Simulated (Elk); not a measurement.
Runs of Elk 11.2.3 (patched build) on SrO. The structure is cubic, space group Fm-3m (No. 225). Conventional cell: a = 5.133 Å, b = 5.133 Å, c = 5.133 Å, α = 90.00°, β = 90.00°, γ = 90.00°. Sr (site symmetry m-3m) has 6 O at 2.57 Å as nearest neighbours. O (site symmetry m-3m) has 6 Sr at 2.57 Å as nearest neighbours. 

```csv
task,level,potentials or basis,muffin-tin radii,gmaxvr,lmaxapw,nxlo,lorbcnd,rgkmax,gap on the mesh (eV),V0 of scaled cells (Å³/atom),B0 (GPa)
equation of state,PBE,APW+lo converged,"Sr 2.6, O 1.8 bohr",20,10,2,yes,10,-,17.52,(a)
single point,PBEsol,APW+lo converged,"Sr 2.6, O 1.8 bohr",20,10,2,yes,10,3.26,-,-
equation of state,PBEsol,APW+lo converged,"O 1.8, Sr 2.6 bohr",20,10,2,yes,10,-,16.80,94
equation of state,LDA,APW+lo converged,"O 1.8, Sr 2.6 bohr",20,10,2,yes,10,-,16.23,104
equation of state,PBEsol,APW+lo converged,"Sr 2.6, O 1.8 bohr",20,10,2,yes,10,-,16.80,94
single point,PBE,APW+lo converged,"Sr 2.6, O 1.8 bohr",20,10,2,yes,10,(b),-,-
band structure,PBEsol,APW+lo,"Sr 2.6, O 1.8 bohr",14,9,-,-,8,3.26,-,-
band structure,LDA,APW+lo,"Sr 2.6, O 1.8 bohr",14,9,-,-,8,3.21,-,-
```

Alike in all rows: no spin polarisation; cell as given; k mesh 9 × 9 × 9; smearing fermi-dirac 0.05 eV.

**Question.** Fill in the values left out.

**Answer.** (a) 84; (b) 3.37.

Caveats: an odd mesh through Γ misses points on the zone boundary, where band edges often lie (some runs).

A k mesh can miss the band edges, and the runs leave out spin-orbit coupling on Sr.

Not every run made on this cell is shown here.

Timing: 8 timed runs behind this (inputs of 2 atoms) took 5.4 s to 5.1 min of wall time each (median 67 s), on 2 to 4 threads of various Arm Neoverse and Intel Xeon processors. For example: LDA band structure, 5.4 s on 4 threads; PBEsol single point (2 runs), 17 s to 1.9 min each on 4 threads; PBE single point (2 runs), 20 s to 2.2 min each on 4 threads; PBEsol equation of state, 5.1 min on 2 threads. This isn't a like-for-like benchmark. The hosts were shared, so the times are rough.
